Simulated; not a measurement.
LaS:

```
La S
1.0
     0.00000    2.92700    2.92700
     2.92700    0.00000    2.92700
     2.92700    2.92700    0.00000
La S
1 1
Cartesian
  0.0000 0.0000 0.0000
  2.9270 2.9270 2.9270
```

Base run:

| Item | Value |
| --- | --- |
| Program | unnamed code |
| Functional | LDA |
| Potentials or basis | built-in PAW |
| Cutoff | 420 eV (not typed: the program's choice for these potentials) |
| k mesh | 6 × 6 × 6 |
| Occupations | fermi-dirac, width 0.05 eV |
| Spin | spin-orbit coupling, no magnetisation |

Its results: band gap on the k mesh none (metal or under the smearing width); pressure -3.9 GPa.

Question: The run is repeated on the same cell with these changes: functional from LDA to PBEsol. What comes out?

Answer: Band gap on the k mesh none (metal or under the smearing width); pressure -2.2 GPa.

PBEsol binds less tightly than LDA, so the same cell stands under more pressure.

Caveats: the PAW data sets come from PBE, with cores solved anew for the run's functional, which leaves a small shift of forces and pressure.

Wall time of the runs with 2 atoms in the input: LDA band structure with spin-orbit coupling, 13 s; PBEsol band structure with spin-orbit coupling, 21 s. They ran on 2 threads of Arm Neoverse V1. Each time covers all that its run computed. The hosts were shared with other jobs. The program was a development build.
